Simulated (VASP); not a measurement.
**Eu2O3: single point with PBE**

The system is Eu2O3.

```
CELL_PARAMETERS angstrom
3.78830 0.00000 0.00000
-1.89415 3.28076 0.00000
0.00000 0.00000 5.82084
ATOMIC_POSITIONS crystal
Eu 0.33333 0.66667 0.24244
Eu 0.66667 0.33333 0.75756
O 0.33333 0.66667 0.65110
O 0.66667 0.33333 0.34890
O 0.00000 0.00000 0.00000
```

Measurements of this composition are mostly on another form, of space group No. 206.

```json
{"Program": "VASP 6.6.1", "Task": "single point", "Functional": "PBE", "Potentials or basis": "VASP PAW PBE potentials, release 64 (Eu, O)", "Cutoff": "520 eV", "k mesh": "8 × 8 × 5", "Occupations": "gaussian, width 0.011 eV", "Spin": "collinear spin, ferromagnetic start", "Starting moments": "[7.0, 7.0, 0.0, 0.0, 0.0] μB", "Further INCAR settings": "ALGO = Fast; EDIFF = 1e-06; NBANDS = 38"}
```

* Pressure: 1.7 GPa
* Largest force: 0.085 eV/Å
* Band gap on the k mesh: none (metal or under the smearing width)
* Net moment: 12.00 μB per cell
* Site moments: Eu +6.05; O -0.14, -0.19 μB
* Valence electrons inside the program's atomic spheres: Eu 14.62; O 5.03, 4.93

Forces in eV/Å, atoms in the order of the input:
```
Eu   0.000  0.000  0.085
Eu   0.000  0.000 -0.085
O    0.000  0.000 -0.016
O    0.000  0.000  0.016
O    0.000  0.000  0.000
```

Stress tensor (GPa, compression positive):
```
1.33 0.00 0.00
0.00 1.33 0.00
0.00 0.00 2.40
```

Levels at points of the mesh, in eV from the Fermi level:
Spin up:
| k point | band 29 | band 30 | band 31 | band 32 | band 33 | band 34 | band 35 | band 36 |
| --- | --- | --- | --- | --- | --- | --- | --- | --- |
| (0.00, 0.00, 0.00) | -0.35 | -0.19 | 0.01 | 0.23 | 0.23 | 0.31 | 3.89 | 4.29 |
| (0.50, 0.00, 0.00) | -0.32 | -0.25 | -0.16 | -0.02 | 0.10 | 0.34 | 3.89 | 5.26 |
Spin down:
| k point | band 18 | band 19 | band 20 | band 21 | band 22 | band 23 |
| --- | --- | --- | --- | --- | --- | --- |
| (0.00, 0.00, 0.00) | -1.48 | -1.48 | -1.14 | 3.55 | 3.93 | 3.93 |
| (0.50, 0.00, 0.00) | -1.73 | -1.64 | -1.41 | 3.41 | 3.82 | 3.95 |

Wall time 22 min on 1 thread of Intel(R) Xeon(R) Platinum 8488C (Sapphire Rapids) (shared host), peak memory 0.34 GiB.

Caveat: spin-orbit coupling is left out, which moves the levels of the heavy elements; without U or exact exchange the f levels are misplaced, which can close gaps and shift moments and volumes. With open d or f shells a metallic result of PBE can be an artefact of self-interaction; +U or a hybrid may open a gap.
